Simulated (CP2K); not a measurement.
# InAs: single point with PBE

The system is InAs.

```
In As
1.0
     4.31140    0.00000    0.00000
    -2.15570    3.73378    0.00000
     0.00000    0.00000    7.08879
In As
2 2
Direct
  0.33333 0.66667 0.00059
  0.66667 0.33333 0.50059
  0.33333 0.66667 0.37491
  0.66667 0.33333 0.87491
```

Measurements of this composition are mostly on another form, of space group No. 216.

```yaml
Program: CP2K 2026.2
Task: single point
Functional: PBE
Potentials_or_basis: POTENTIAL_UZH In GTH-PBE-q13, As GTH-PBE-q5; TZVP-MOLOPT-PBE-GTH basis
Density_cutoff: 6123 eV
k_mesh: 7 × 7 × 4
Occupations: gaussian, width 0.018 eV
Spin: no spin polarisation
SCF_solver: diagonalisation with k points
Quickstep_method: GPW
EPS_DEFAULT: 1.0E-10
EPS_SCF: 1.0E-6
MAX_SCF: 100
SCF_GUESS: ATOMIC
k_points_reduced_by_the_point_group: yes
Mesh_centred_on_Gamma: yes
CHOLESKY: OFF
EPS_EIGVAL: 1.0E-7
MIXING_METHOD: BROYDEN_MIXING
MIXING_ALPHA: 0.4
NBUFFER: 8
NGRIDS: 4
Basis_sets: In TZVP-MOLOPT-PBE-GTH-q13, As TZVP-MOLOPT-PBE-GTH-q5
Potentials: In GTH-PBE-q13 of POTENTIAL_UZH, As GTH-PBE-q5 of POTENTIAL_UZH
ADDED_MOS: "[14]"
REL_CUTOFF_Ry: 60 Ry
MIXING_BETA_1/bohr: 1.5 1/bohr
CUTOFF_of_the_grids: 450 Ry
```

```json
{"Pressure": "2.4 GPa", "Largest force": "0.015 eV/Å", "Band gap on the k mesh": "none (metal or under the smearing width)", "Mulliken charges": "In +0.22; As -0.22 e", "Hirshfeld charges": "In +0.20; As -0.20 e"}
```

Forces on the atoms (eV/Å):
```
In   0.000  0.000  0.015
In   0.000  0.000  0.015
As   0.000  0.000 -0.015
As   0.000  0.000 -0.015
```

Levels at points of the mesh, in eV from the Fermi level:
| k point | band 16 | band 17 | band 18 | band 19 | band 20 | band 21 |
| --- | --- | --- | --- | --- | --- | --- |
| (0.00, 0.00, 0.00) | -0.37 | -0.10 | 0.00 | 0.00 | 0.65 | 3.74 |
| (0.00, 0.00, 0.50) | -0.56 | -0.56 | -0.56 | 1.19 | 1.19 | 4.39 |

It took 71 s on 1 thread of Arm Neoverse V2, with other jobs on the host, peak memory 0.51 GiB.

Caveat: Mulliken charges move with the basis; the basis of atomic orbitals isn't converged, which shifts pressures, moduli and gaps.
